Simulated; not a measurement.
Runs of the program on ThSi2. Symmetry: P6/mmm, No. 191, hexagonal system. The conventional cell has a = 3.985 Å, b = 3.985 Å, c = 4.220 Å, α = 90.00°, β = 90.00°, γ = 120.00°. Around Th (site symmetry 6/mmm) lie 12 Si at 3.12 Å. Around Si (site symmetry -6m2) lie 3 Si at 2.30 Å.

```tsv
task	level	U	cell	cutoff (eV)	basis error allowed	gap on the mesh (eV)	pressure (GPa)	relaxed volume (Å³/atom)
single point	LDA+U	Th f U = 5 eV	as given	212	0.002 eV/atom	none	5.4	-
single point	LDA	-	as given	212	0.002 eV/atom	none	1.5	-
single point	LDA+U	Th f U = 8 eV	as given	212	0.002 eV/atom	none	7.8	-
single point	PBEsol	-	as given	235	0.001 eV/atom	none	(a)	-
relaxation of cell and atoms	BLYP	-	relaxed	-	0.002 eV/atom	-	0.0	(c)
single point	LDA+U	Th f U = 6 eV	as given	212	0.002 eV/atom	none	6.3	-
relaxation of cell and atoms	RPBE	-	relaxed	-	0.002 eV/atom	-	0.0	20.78
single point	LDA+U	Th f U = 4 eV	as given	212	0.002 eV/atom	none	(b)	-
```

Alike in all rows: potentials or basis all-electron LAPW, scalar-relativistic; no spin polarisation; k mesh 8 × 8 × 6; smearing fermi-dirac 0.05 eV.

Problem. Estimate the missing entries.

Solution. (a) 3.5; (b) 4.6; (c) 21.67.

Caveats: spin-orbit coupling is left out, which moves the levels of the heavy elements; U is the effective U less J, on atomic orbitals that reach past the spheres (some runs); U without spin polarisation on a metal has little footing (some runs); the U is typed as a test and isn't derived for this compound (some runs).

A k mesh can miss the band edges, and the runs leave out spin-orbit coupling on Th.

A gap of «none» marks a metal or a gap under the smearing width.

The runs don't all hold the same shells in valence.

Runs at the PBE level aren't shown here.

Wall times with 3 atoms in the input: LDA single point, 3.1 s; PBEsol single point, 4 s; LDA+U single point (4 runs), 4.1 to 4.6 s each; RPBE cell relaxation, 18 s; BLYP cell relaxation, 19 s. They ran on 4 threads of various AMD EPYC processors. Launch command: `dft run input.yaml --threads 4 --pin off --max-ram 12288MiB --backend cpu --events-out ev --progress --plain --runs-dir out`. The times give a sense of scale, and aren't a controlled comparison. The hosts were shared, and the program was a development build.
